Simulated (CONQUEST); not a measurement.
## GaSb under changes of volume

One of the cells (28.625 Å³/atom); the others are scaled copies at fixed shape and fractional positions:

```
Sb Ga
1.0
     4.32608    0.00000    0.00000
     0.00000    4.32608    0.00000
     0.00000    0.00000    6.11800
Sb Ga
2 2
Direct
  0.00000 0.50000 0.25000
  0.50000 0.00000 0.75000
  0.00000 0.00000 0.00000
  0.50000 0.50000 0.50000
```

```yaml
Program: CONQUEST 1.3
Functional: PBE
Potentials_or_basis: PseudoDojo NC PBE, DZ, grid of 48 × 48 × 60 points
k_mesh: 6 × 6 × 5
Occupations: fermi-dirac, width 0.05 eV
Spin: no spin polarisation
```

```csv
volume (Å³/atom),energy over the lowest point (meV/atom),pressure (GPa),gap on the mesh (eV)
26.907,60.50,6.7,0.46
27.480,38.81,5.3,0.30
28.052,22.87,3.7,0.14
28.625,11.86,2.6,none
29.197,?,?,?
29.770,0.15,0.5,none
30.342,0.00,-0.4,none
```

Question: What does the run at 29.197 Å³/atom give?

Answer: Energy over the lowest point 4.15 meV/atom; pressure 1.6 GPa; gap on the mesh none.

Worked out: A Birch-Murnaghan fit of order 3 (a polynomial in V^(-2/3)) to the other rows has its minimum at 30.17 Å³/atom with B0 = V·E''(V) = 42 GPa and B' = 6.0. It gives 4.20 meV/atom at 29.197 Å³/atom, against the run's 4.15, and -dE/dV = 1.5 GPa, against 1.6.

Energies are extrapolated to zero smearing.

Caveats: the atomic basis is small; the basis of atomic orbitals isn't converged, which shifts pressures, moduli and gaps; the run breaks the cell's symmetry a little (some runs); spin-orbit coupling is left out, which moves the levels of the heavy elements (some runs); an odd mesh through Γ misses points on the zone boundary, where band edges often lie (some runs).

A gap of «none» marks a metal or a gap under the smearing width.

Timing: 7 timed runs behind this (PBE equation of state) took 34 to 38 s of wall time each (median 36 s), on one thread of Intel Xeon Platinum 8375C (Ice Lake). Launch command: `Conquest`. The hosts were shared with other jobs.
